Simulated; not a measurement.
**Where the states of Cu2Se lie**

```
Cu Se
1.0
     0.00000    2.90101    2.90101
     2.90101    0.00000    2.90101
     2.90101    2.90101    0.00000
Cu Se
2 1
Cartesian
  4.3515 4.3515 4.3515
  1.4505 1.4505 1.4505
  0.0000 0.0000 0.0000
```

The cell is the one relaxed in the Materials Project (mp-16366), not relaxed further here; entries there can be hypothetical.

Level of theory: DFT, r2SCAN, all-electron LAPW, scalar-relativistic.

Sampling and basis: a Γ-centred 11×11×11 k mesh, Fermi–Dirac smearing of 0.05 eV, basis error target 1 meV/atom, no spin polarisation.

States per eV and cell, averaged over 0.6 eV, from -7.6 to 5.4 eV, with energies (bin centres) from the Fermi level; empty bins are left out. The partial columns, the largest 4 alone, are projections on Löwdin-orthogonalised atomic shells (those that the program's projection atoms carry: the occupied ones and, for some elements, an empty d or f shell; other empty shells have no column), summed over atoms of an element. Weights on diffuse s and p shells depend on that basis and aren't pure angular character.

| E (eV) | total | Cu 3d | Se 4p | Cu 4s | Se 4s |
| --- | --- | --- | --- | --- | --- |
| -7.4 | 2.04 | 0.19 | 1.28 | 0.53 | 0.02 |
| -6.8 | 1.24 | 0.19 | 0.76 | 0.25 | 0.03 |
| -6.2 | 1.46 | 0.28 | 0.95 | 0.20 | 0.01 |
| -5.6 | 5.26 | 1.74 | 3.35 | 0.09 | 0.00 |
| -3.8 | 1.25 | 1.22 | 0.00 | 0.01 | 0.00 |
| -3.2 | 9.85 | 9.57 | 0.08 | 0.07 | 0.01 |
| -2.6 | 13.83 | 13.46 | 0.13 | 0.10 | 0.05 |
| -2.0 | 3.77 | 3.21 | 0.36 | 0.11 | 0.05 |
| -1.4 | 2.90 | 1.97 | 0.67 | 0.14 | 0.06 |
| -0.8 | 1.53 | 0.84 | 0.58 | 0.04 | 0.01 |
| -0.2 | 0.21 | 0.10 | 0.10 | 0.00 | 0.00 |
| 0.4 | 0.12 | 0.01 | 0.03 | 0.06 | 0.02 |
| 1.0 | 0.49 | 0.03 | 0.09 | 0.27 | 0.07 |
| 1.6 | 1.12 | 0.06 | 0.14 | 0.59 | 0.09 |
| 2.2 | 1.47 | 0.07 | 0.14 | 0.69 | 0.07 |
| 2.8 | 0.77 | 0.03 | 0.07 | 0.36 | 0.01 |
| 3.4 | 0.96 | 0.03 | 0.11 | 0.42 | 0.01 |
| 4.0 | 1.79 | 0.05 | 0.13 | 0.30 | 0.01 |
| 4.6 | 2.08 | 0.04 | 0.18 | 0.37 | 0.01 |
| 5.2 | 1.39 | 0.02 | 0.15 | 0.31 | 0.01 |

(1) Where is the centre of the filled Cu 3d states between -14 eV and the top of the filled states?

## Answers

(1) -2.90 eV from the Fermi level.

Timing: the run behind this (3 atoms in its input) needed 54 s of wall time on one thread (processor not recorded). The command was `dft run input.yaml --threads 1 --pin off --max-ram 3072MiB --backend cpu --events-out ev --progress --plain --runs-dir out`. The program was a development build.
